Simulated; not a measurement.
A calculation with the unnamed code. Plane-wave DFT: an element X is put into a periodic supercell of the crystal below and the atoms relax. X is one of the candidates, and is told by the neutral defect's formation energy over the elements (uncorrected), its moments where the run had spin, and its relaxed neighbours, eight at most.

```
cell
1.0
     0.0000    2.7526    2.7526
     2.7526    0.0000    2.7526
     2.7526    2.7526    0.0000
Ga P
1 1
Direct
  0.0000 0.0000 0.0000
  0.2500 0.2500 0.2500
```

| quantity | value |
| --- | --- |
| host atoms in supercell | 32 |
| functional | PBE |
| wave cutoff | 420 eV |
| k mesh | 2, 2, 2 |
| k shift | 0.5, 0.5, 0.5 mesh steps |
| gaussian smearing | 0.02 eV |
| start displacement | 0 angstrom |
| electrons started on | no chosen atoms |
| candidate elements | Ca, Sr, Ba, La, Yb, Lu |
| found formation energy | 0.474 eV |
| found largest move from host sites | 0.364 angstrom |

```csv
supercell vector,supercell times a (host cell vectors),supercell times b (host cell vectors),supercell times c (host cell vectors)
A,3,-1,-1
B,-1,3,-1
C,-1,-1,3
```

| change element | change kind | change place a (host cell vectors) | change place b (host cell vectors) | change place c (host cell vectors) |
| --- | --- | --- | --- | --- |
| X | on Ga | 1 | 1 | -1 |

```json
{"found neighbour element": "P", "found neighbour distance (angstrom)": "2.748"}
{"found neighbour element": "P", "found neighbour distance (angstrom)": "2.748"}
{"found neighbour element": "P", "found neighbour distance (angstrom)": "2.748"}
{"found neighbour element": "P", "found neighbour distance (angstrom)": "2.748"}
```

Task: Which element is X?

Result: La.

Caveats: the atoms kept the symmetry of the start, so a distorted state could lie lower; the supercell is small.

Timing: 4 timed runs behind this (inputs of 2 to 32 atoms) needed 0.79 to 32 s of wall time each, on 8 threads of Arm Neoverse V2. Among them: PBE cell relaxation (2 atoms), 1.2 s; PBE single point (32 atoms), 3.7 s; PBE relaxation (32 atoms), 32 s. Launch command: `dft run input.yaml --threads 8 --pin off --max-ram 16384MiB --backend cpu --events-out ev --progress --plain --runs-dir out`. The times give a sense of scale, and aren't a controlled comparison. The machines were shared with other jobs. The program was a development build.
